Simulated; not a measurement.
# SiO2: ¹⁷O NMR of the central transition

Cell: a COD entry (perhaps calculated rather than measured), its atoms then relaxed with PBE in this cell.

```yaml
crystal:
  lattice:
    - [7.09000, 0.00000, 0.00000]
    - [0.00000, 7.22000, 0.00000]
    - [0.00000, 0.00000, 7.30000]
  atoms:
    - { symbol: Si, position: [0.50014, 0.49964, 0.46047] }
    - { symbol: Si, position: [0.99986, 0.50036, 0.96047] }
    - { symbol: Si, position: [0.49986, 0.99964, 0.03953] }
    - { symbol: Si, position: [0.00014, 0.00036, 0.53953] }
    - { symbol: Si, position: [0.70823, 0.75035, 0.74955] }
    - { symbol: Si, position: [0.79177, 0.24965, 0.24955] }
    - { symbol: Si, position: [0.29177, 0.25035, 0.75045] }
    - { symbol: Si, position: [0.20823, 0.74965, 0.25045] }
    - { symbol: O, position: [0.57682, 0.67010, 0.58529] }
    - { symbol: O, position: [0.92318, 0.32990, 0.08529] }
    - { symbol: O, position: [0.42318, 0.17010, 0.91471] }
    - { symbol: O, position: [0.07682, 0.82990, 0.41471] }
    - { symbol: O, position: [0.16572, 0.08022, 0.67152] }
    - { symbol: O, position: [0.33428, 0.91978, 0.17152] }
    - { symbol: O, position: [0.83428, 0.58022, 0.82848] }
    - { symbol: O, position: [0.66572, 0.41978, 0.32848] }
    - { symbol: O, position: [0.07563, 0.66999, 0.08679] }
    - { symbol: O, position: [0.42437, 0.33001, 0.58679] }
    - { symbol: O, position: [0.92437, 0.16999, 0.41321] }
    - { symbol: O, position: [0.57563, 0.83001, 0.91321] }
    - { symbol: O, position: [0.66630, 0.07890, 0.17097] }
    - { symbol: O, position: [0.83370, 0.92110, 0.67097] }
    - { symbol: O, position: [0.33370, 0.57890, 0.32903] }
    - { symbol: O, position: [0.16630, 0.42110, 0.82903] }
```

Atom numbers follow the list; atoms alike are taken as one site, whose name carries the number of the first.

Level of theory: DFT, PBE, plane waves and PAW (field gradients read without the response of the frozen cores, which leaves them typically 4 to 6 % off), scalar-relativistic, 420 eV cutoff, Γ-centred 3×3×3 k-points, Fermi–Dirac smearing 0.02 eV.

¹⁷O has I = 5/2 and Q = -25.58 mb (Pyykkö 2018); at 16.4 T its Larmor frequency is ν₀ = 94.7 MHz. Only the quadrupole interaction is simulated: positions count from each site's isotropic chemical shift, and J coupling is left out, as are shift anisotropy and dipolar coupling, which fast spinning averages.

(1) What does the ¹⁷O spectrum (fast magic-angle spinning) show for each site?

Results:

(1) 

```
site                      first shell  C_Q (MHz)     η  P_Q (MHz)  δ_QIS (ppm)  breadth (kHz)
  O9  2 Si at 1.62–1.63 Å, angle 151°      -6.42  0.09       6.42        -27.6           5.76
 O13       2 Si at 1.62 Å, angle 151°      -6.41  0.12       6.43        -27.7           5.81
 O21  2 Si at 1.62–1.63 Å, angle 151°      -6.41  0.12       6.42        -27.6           5.81
```

δ_QIS = −(ν_Q²/30ν₀²)[I(I+1) − 3/4](1 + η²/3) × 10⁶ ppm with ν_Q = 3|C_Q|/[2I(2I−1)]; it falls as 1/B₀² in ppm, and the breadth as 1/B₀ in kHz.

At O9, O13 and O21 V_zz runs parallel to the line that joins its two neighbours (within 2°) in each case.

The database positions were far from equilibrium, so the relaxed structure may not be the compound's real one.

Time and hardware: the run behind this (24 atoms in its input) took 81 s of wall time on one thread of AMD EPYC 9R45 (Zen 5), with a peak memory of 0.73 GiB. Command: `dft run input.yaml --threads 1 --pin off --max-ram 3072MiB --backend cpu --events-out ev --progress --plain --runs-dir out`. The host was shared, and the program was a development build.
